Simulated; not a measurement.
AlCo as a strained film

Computed with DFT PBEsol, scalar-relativistic, plane waves, PAW. Run with 420 eV cutoff, 18×18×18 k-mesh, Gaussian smearing of 0.10 eV, no spin polarisation.

Reference structure (relaxed):

```
CELL_PARAMETERS angstrom
2.82259 0.00000 0.00000
0.00000 2.82259 0.00000
0.00000 0.00000 2.82259
ATOMIC_POSITIONS crystal
Al 0.00000 0.00000 0.00000
Co 0.50000 0.50000 0.50000
```

The a-b plane is strained alike in both directions, as on a substrate, while c and the atoms relax within the symmetry that the strain leaves. Stress is positive in compression; energies are free energies at the smearing used, per atom. In a metal the modulus and the response of c depend on the k mesh and the smearing, and in simple metals such as Al they can be off by tens of per cent.

```tsv
strain (%)	c (Å)	σ in plane (GPa)	ΔE (meV/atom)
-3.0	2.9211	9.06	20.12
-2.0	2.8815	6.36	9.29
-1.0	2.8479	3.38	2.39
+0.0	2.8226	-0.02	0.00
+1.0	2.8013	-3.45	2.44
+2.0	2.7820	-6.69	9.61
+3.0	2.7643	-9.71	21.22
```

**Question.** Get the biaxial modulus twice, from the stresses and from the energies of the innermost pair.

**Answer.** From stress: M = −Δσ/Δε = (3.38 − (-3.45)) / 0.020 = 341 GPa. Two in-plane directions each store σε/2, so the energy density is Mε²: M = (mean ΔE)/(V ε²) = 2.42 meV / (11.244 Å³ × 0.010²) × 0.16022 GPa Å³/meV = 344 GPa. The two agree.

**Question.** How well does Mε², with M from the stresses, predict the outermost points?

**Answer.** 21.6 meV predicted against 20.1 computed at -3.0 %; 21.6 meV predicted against 21.2 computed at +3.0 %. The departures hold terms beyond second order and the noise of the energies.

**Question.** How does c respond, and up to what thickness can a film with 1 % or 2 % misfit stay coherent on a thick substrate?

**Answer.** c answers with ε_c = −0.83 ε. In an isotropic solid that ratio is 2ν/(1 − ν), so ν = r/(2 + r) = 0.29. A film of thickness h stores Mε²h per area, 34.1 mJ/m² per nm at 1 %. The Matthews–Blakeslee balance for pure edge misfit dislocations, h = b/(8πf(1 + ν)) × (ln(h/b) + 1), with b taken as the in-plane vector a = 2.82 Å, solved by iteration, gives 2.9 nm at f = 1 % and 1.0 nm at 2 %. This is an isotropic estimate in which the moduli cancel; the real Burgers vector, glide system, anisotropy and slow kinetics can shift it by a factor of a few, mostly upward.

Wall-clock times with 2 atoms in the input, where recorded: PBEsol single point, 4.2 s on one thread of Intel Xeon Platinum 8488C (Sapphire Rapids); PBEsol cell relaxation (6 runs), 28 to 73 s each on one thread of AMD EPYC 7R43 (Zen 3). Launch command: `dft run input.yaml --threads 1 --pin off --max-ram 2560MiB --backend cpu --events-out ev --progress --plain --runs-dir out`. This isn't a like-for-like benchmark. The hosts were shared, so the times are rough. The program was a development build.
